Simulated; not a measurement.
# AlN: Tl on an Al site

All numbers below come from DFT PBE, scalar-relativistic, plane waves, PAW. Run with 420 eV cutoff, 2×2×2 k-mesh, shifted by half a step, Gaussian smearing of 0.01 eV, collinear spin in charge +1, -1 alone.

Host crystal, relaxed:

```xyz
4
Lattice="3.1302 0.0000 0.0000 -1.5651 2.7108 0.0000 0.0000 0.0000 5.0180" Properties=species:S:1:pos:R:3 pbc="T T T"
Al    1.5651    0.9036    2.5052
Al    0.0000    1.8072    5.0142
N     1.5651    0.9036    4.4197
N     0.0000    1.8072    1.9107
```

Supercell of 36 atoms, rows in host cell vectors: -1 -2 -1; -1 1 -1; 2 1 -1. Atoms relax at the host's cell from a start displaced at random by 0.05 Å near the defect, so other minima may exist. The cell is small, so energies carry finite-size errors of tenths of an eV. The host's Kohn–Sham gap is 4.03 eV. Atoms are taken from and returned to the elements' standard states. Charged cells are corrected for image charges with the computed static dielectric tensor (mean 8.8) and aligned with the host's potential at far atoms (alignment terms reach 0.66 eV). No band-filling term is added, and the Fermi level counts from the host's valence band top.

Spin-orbit coupling is left out, which matters for the bands and energies of heavy elements.

Defect: Tl on an Al site set at (0.667, 0.333, 0.499) of the host cell. In charge -1 some atom moved by up to 0.6 Å, so the relaxed defect can differ in kind from the start. Before relaxation its nearest neighbours are 3 N at 1.90 Å, 1 N at 1.92 Å.

| charge | E_f at the valence band top (eV) | over the neutral state (eV) | moment (μB) | largest move (Å) | atoms near the site |
| --- | --- | --- | --- | --- | --- |
| +1 | 6.13 | 0.27 | 1.00 | 0.29 | 2 N at 2.15 Å, 1 N at 2.16 Å, 1 N at 2.21 Å |
| 0 | 5.86 | 0.00 | 0.00 | 0.31 | 3 N at 2.16 Å, 1 N at 2.19 Å |
| -1 | 9.58 | 3.73 | 1.00 | 0.61 | 3 N at 2.26 Å, 1 N at 2.38 Å |

Among the charges computed the stable one is 0 at the valence band top, changing to -1 at 3.73 eV. In charge +1 the extra carrier would gain by moving to a band edge of the host, so it isn't bound in the gap.

Cost: 7 of the runs behind this needed 1.9 to 97 s of wall time each (median 9.3 s), on 1 to 4 threads of AMD EPYC 7R43 (Zen 3) or Arm Neoverse V2 (where recorded). For example: PBE single point, 2.7 s on 4 threads; PBE relaxation (3 runs), 36 to 97 s each on 4 threads. Launch command of the longest: `dft run input.yaml --threads 4 --pin off --max-ram 10240MiB --backend cpu --events-out ev --progress --plain --runs-dir out`. This isn't a like-for-like benchmark. Some machines were shared with other jobs. The program was a development build.
